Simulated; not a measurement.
A relaxed cell of AlGaAs₂ is given with its symmetry left out. The cell was found from a structure generator's guess, not taken from experiment.

These are results of DFT PBE, scalar-relativistic, plane waves, PAW, not measurements. Cutoff 420 eV, Γ-centred mesh, Gaussian smearing, no spin polarisation.

```
CELL_PARAMETERS angstrom
5.20532 0.00000 0.00000
0.00000 10.66817 0.00000
0.00000 0.00000 2.77308
ATOMIC_POSITIONS crystal
Al 0.25000 0.00000 0.24774
Al 0.75000 0.00000 0.75226
Ga 0.25000 0.50000 0.24690
Ga 0.75000 0.50000 0.75310
As 0.75000 0.75353 0.90888
As 0.25000 0.75353 0.09112
As 0.25000 0.24647 0.09112
As 0.75000 0.24647 0.90888
```

Energies over the elements count from the elements' standard structures at the same level, with no fitted energy shifts.

Question: Find its symmetry and describe it.

Answer: Pmma (No. 51). Conventional cell: a = 5.205 Å, b = 10.668 Å, c = 2.773 Å. Al has 2 As at 2.66 Å, 2 Al at 2.77 Å and 4 Al at 2.94–2.95 Å; around Ga lie 2 As at 2.74 Å, 2 Ga at 2.77 Å and 4 Ga at 2.94–2.96 Å; As has 4 As at 2.65–2.77 Å, 1 Al at 2.66 Å and 1 Ga at 2.74 Å.

Question: What is its formation energy per atom?

Answer: +0.05 eV/atom. The separate elements lie lower, so it is unstable against them.

Question: Is it a metal?

Answer: Yes, bands cross the Fermi level on the 8×4×14 mesh.

The last run used an 8×4×14 mesh (in the run's order of axes) for its 8-atom cell and Gaussian smearing of 0.10 eV. The reference form of As is held partly by dispersion forces, which this level lacks. This cell was reached by moving the atoms of another relaxed cell at random and relaxing again, last within the group found; it had no such test of its own. Another cell of AlGaAs2 relaxed alike, in R3m (a Materials Project cell), lies 0.47 eV/atom lower, so this cell isn't the stable form at this level.

Wall time of the runs, where recorded: PBE single point (8 atoms), 5.9 s; PBE cell relaxation (2 runs, 4 to 8 atoms), 88 s to 2.3 min each. They ran on one thread of Intel Xeon Platinum 8559C (Emerald Rapids). Launch command: `dft run input.yaml --threads 1 --pin off --max-ram 2560MiB --backend cpu --events-out ev --progress --plain --runs-dir out`. This isn't a like-for-like benchmark. The hosts were shared, so the times are rough. The program was a development build.
